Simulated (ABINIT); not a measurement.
Runs of ABINIT 10.8.3 (patched build) on ZrSeS. Symmetry: P3m1, No. 156, trigonal system. The conventional cell has a = 3.750 Å, b = 3.750 Å, c = 6.235 Å, α = 90.00°, β = 90.00°, γ = 120.00°. Zr (site symmetry 3m) is surrounded by 3 S at 2.57 Å and 3 Se at 2.70 Å. Around Se (site symmetry 3m) lie 3 Zr at 2.70 Å. Around S (site symmetry 3m) lie 3 Zr at 2.57 Å. The cell comes from a database or a generator and needn't be the stable form of this composition.

```tsv
task	level	potentials or basis	cell	cutoff (eV)	fine-grid cutoff	cell freedom (optcell)	cutoff smearing ecutsm (Ha)	optimiser (ionmov)	force stop (Ha/bohr)	gap on the mesh (eV)	pressure (GPa)	largest force (eV/Å)
band structure	PBE	JTH PAW PBE v2.0	as given	544	1088.46 eV	-	-	-	-	0.71	0.4	(b)
relaxation of cell and atoms	PBEsol	JTH PAW PBE v2.0	relaxed	544	1088.46 eV	2	0.5	2	0.0005	0.41	0.0	0.02
band structure	r2SCAN	JTH PAW PBE v2.0	as given	653	1251.72 eV	-	-	-	-	1.02	(a)	0.05
band structure	LDA	JTH PAW LDA v2.0	as given	544	1088.46 eV	-	-	-	-	0.61	-4.5	0.33
band structure	PBEsol	JTH PAW PBE v2.0	as given	544	1088.46 eV	-	-	-	-	0.65	-2.5	0.17
```

Alike in all rows: no spin polarisation; k mesh 8 × 8 × 5; smearing fermi-dirac 0.05 eV.

Estimate the missing entries.

(a) -0.2; (b) 0.13.

Caveats: this functional lacks dispersion, which binds the layers, so the pressure and a relaxed spacing across them are unreliable (some runs); the PAW data sets were made with another functional, which shifts forces and pressure a little (some runs); an odd mesh through Γ misses points on the zone boundary, where band edges often lie (some runs).

A k mesh can miss the band edges, and the runs leave out spin-orbit coupling on Se, Zr.

Wall times with 3 atoms in the input: LDA band structure, 85 s; PBE band structure, 89 s; PBEsol band structure, 1.8 min; r2SCAN band structure, 5.9 min; PBEsol cell relaxation, 11 min. They ran on one thread of Intel Xeon Platinum 8488C (Sapphire Rapids). Launch command: `abinit run.abi > log 2>&1`. The times give a sense of scale, and aren't a controlled comparison. The hosts were shared with other jobs.
